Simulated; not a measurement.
# BaSrO2: the band gap up the ladder of functionals

An exercise on one series of results from a longer session: the logs are not shown, and one member is left open.

The runs shown are made with an electronic-structure code. PAW datasets, plane waves. Calculated at 0 K for a non-magnetic cell.

**The structure to begin with**

The cell was relaxed beforehand with r2SCAN.

The symmetry is P4/mmm (No. 123, tetragonal); a = 3.800 Å, c = 5.368 Å in the conventional setting, 19.38 Å³ an atom. Near Ba stand 6 O at 2.68–2.69 Å; near Sr stand 6 O at 2.68–2.69 Å; near O stand 2 Ba at 2.68 Å and 4 Sr at 2.69 Å; near O stand 2 Sr at 2.68 Å and 4 Ba at 2.69 Å.

As a file:

```xyz
4
Lattice="3.7996 0.0000 0.0000 0.0000 3.7996 0.0000 0.0000 0.0000 5.3684" Properties=species:S:1:pos:R:3 pbc="T T T"
Ba    1.8998    1.8998    2.6842
Sr    0.0000    0.0000    0.0000
O     1.8998    1.8998    0.0000
O     0.0000    0.0000    2.6842
```

Set-up of the first run:

input.yaml reads:

```yaml
crystal:
  lattice:
    - [3.7995849981, 0.0, 0.0]
    - [0.0, 3.7995849981, 0.0]
    - [0.0, 0.0, 5.3684117408]
  atoms:
    - { symbol: Ba, position: [0.5, 0.5, 0.5] }
    - { symbol: Sr, position: [0.0, 0.0, 0.0] }
    - { symbol: O, position: [0.5, 0.5, 0.0] }
    - { symbol: O, position: [0.0, 0.0, 0.5] }
kpoints:
  mp_grid: { grid: [6, 6, 6] }
  band_path:
    path:
      - [[0.0, 0.0, 0.0], [8.793772896754e-52, 0.5, -4.626962206865e-34], [0.5, 0.5, -4.626962206865e-34], [0.0, 0.0, 0.0], [-1.493156382906e-85, 1.663267541475e-50, 0.5], [8.793772896754e-52, 0.5, 0.5], [0.5, 0.5, 0.5], [-1.493156382906e-85, 1.663267541475e-50, 0.5]]
      - [[8.793772896754e-52, 0.5, -4.626962206865e-34], [8.793772896754e-52, 0.5, 0.5]]
      - [[0.5, 0.5, -4.626962206865e-34], [0.5, 0.5, 0.5]]
    npoints: 10
hamiltonian:
  xc: pbe
scf:
  occupations: { method: fermi_dirac, width: 0.02 }
  n_extra_bands: 5
output:
  forces: true
  stress: true
  eigenvalues: true
  write_density: true
  write_potential: true
  elf: true
  volumetric_format: npy
```

Started as:

```sh
$ dft run input.yaml --threads 2 --pin off --max-ram 2211MiB --backend cpu --events-out ev --progress --plain --runs-dir out
```

Among the steps run: PBE bands along the symmetry lines; Single point with r2SCAN; HSE06 at the same geometry; PBE+SOC; Single point with PBE0; LDA; Quasiparticle levels, G0W0@PBE; One-shot GW from PBE; Single point with DDH-PBE0; HSE06+SOC at the same geometry; LC-ωPBE; Single point with Hartree-Fock.

One of the session's tables, all rows but one given; the rest of the session is left out.

```
                     level  gap (eV)
                       PBE      2.24
                    r2SCAN         ?
                     HSE06      3.59
                   PBE+SOC      2.13
                      PBE0      4.32
                       LDA      2.09
G0W0@PBE (231 empty bands)      3.44
G0W0@PBE (574 empty bands)      3.64
                  DDH-PBE0      4.32
                 HSE06+SOC      3.47
                   LC-ωPBE      8.86
              Hartree-Fock     11.19
```

Q: Estimate the row for r2SCAN from the others.

As computed: gap (eV): 2.62. In the column «gap (eV)» it lies between PBE (2.24) and G0W0@PBE (231 empty bands) (3.44).

Meshes: PBE 6×6×6, r2SCAN 6×6×6, HSE06 4×4×4, PBE+SOC 6×6×6, PBE0 4×4×4, LDA 6×6×6, DDH-PBE0 4×4×4, HSE06+SOC 4×4×4, LC-ωPBE 4×4×4, Hartree-Fock 4×4×4.

What this shows: LDA gives the least gap, 2.09 eV, and Hartree-Fock the largest, 11.19 eV. Against G0W0@PBE, PBE is short by 1.40 eV, at 62 % of it, and r2SCAN 72 %. PBE0 lies 0.73 eV above HSE06, which differs from it by screening the long-range exchange. Hartree-Fock lies above G0W0@PBE by 7.6 eV. G0W0 here is at a finite number of bands, screening cutoff and k mesh, not at the basis limit.

To keep in mind: Warnings in the runs' records: stress exchange threshold loose, stress scf threshold loose.

Run times: 12 timed runs behind this (inputs of 4 atoms) took 2.5 s to 15 min of wall time each (median 48 s), on 2 threads of Arm Neoverse V2. For example: LDA single point, 2.5 s; PBE band structure, 4 s; r2SCAN single point, 6.5 s; LC-wPBE single point, 33 s; PBE0 single point, 47 s; HSE06 single point, 48 s. The times give a sense of scale, and aren't a controlled comparison. The hosts were shared, so the times are rough. The program was a development build.
